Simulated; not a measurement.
# SnS2 (Berndtite-2T): a single-point run

Aim: the field gradients at the nuclei of SnS2 (Berndtite-2T), from a sound single-point run.

Computed with an electronic-structure code (DFT, PBE, plane-wave PAW, default files, scalar-relativistic, unless a step's input says otherwise).

1 further run of the same task is left out (it didn't finish).

### 1 The system as given

It takes space group P-3m1 (No. 164, trigonal). Conventional cell: a = 1.908 Å, b = 1.908 Å, c = 2.889 Å, α = 90.00°, β = 90.00°, γ = 120.00°. Around Sn (site symmetry -3m) lie 6 S at 1.35 Å. S (site symmetry 3m) is surrounded by 3 Sn at 1.35 Å.

Structure file:

```cif
data_structure
_symmetry_space_group_name_H-M 'P 1'
_symmetry_Int_Tables_number 1
_cell_length_a 1.9077
_cell_length_b 1.9077
_cell_length_c 2.8893
_cell_angle_alpha 90.000
_cell_angle_beta 90.000
_cell_angle_gamma 120.000
_cell_volume 9.11
loop_
_atom_site_label
_atom_site_type_symbol
_atom_site_fract_x
_atom_site_fract_y
_atom_site_fract_z
_atom_site_occupancy
Sn1 Sn 0.00000 0.00000 0.00000 1
S1 S 0.66667 0.33333 0.72900 1
S2 S 0.33333 0.66667 0.27100 1
```

### 2 The run

Contents of input.yaml:

```yaml
crystal:
  lattice:
    - [1.90768308, 0.0, 0.0]
    - [-0.95384154, 1.65210201, 0.0]
    - [0.0, 0.0, 2.88930642]
  atoms:
    - { symbol: Sn, position: [0.0, 0.0, 0.0] }
    - { symbol: S, position: [0.6666666667, 0.3333333333, 0.729] }
    - { symbol: S, position: [0.3333333333, 0.6666666667, 0.271] }
kpoints:
  mp_grid: { grid: [14, 14, 8] }
scf:
  occupations: { method: fermi_dirac, width: 0.02 }
  max_iter: 80
hamiltonian:
  xc: pbe
  pseudopotentials: { kind: paw }
output:
  forces: true
  stress: true
  populations: true
  efg:
    quadrupole_moments_barn: { Sn: -0.132, S: -0.0694 }
    contact_densities: true
```

Run with:

```
$ dft run input.yaml --threads 1 --pin off --max-ram 3072MiB --backend cpu --events-out ev --progress --plain --runs-dir out
```

Q: Will this input give a usable result? If not, why, and what should change?

The program finished normally, with warnings (efg cores unanswered, gradients without spin orbit). It gives a pressure of 8186 GPa and a largest force of 199.4 eV/Å, which is large; a structure far from rest gives such values too, whatever the setting.

Lengths in ångström are taken as bohr, or scaled as if they were, so every distance is 0.53 of its value. The shortest distance in the input is 1.35 Å, between atoms 1 (Sn) and 2 (S).

Fix: give the lengths in the unit that the input reads.

Of two timed runs behind this (inputs of 3 atoms), the shorter took 6.8 s of wall time and the longer 6.9 s, on one thread of Intel Xeon 6975P-C (Granite Rapids). The hosts were shared, and the program was a development build.
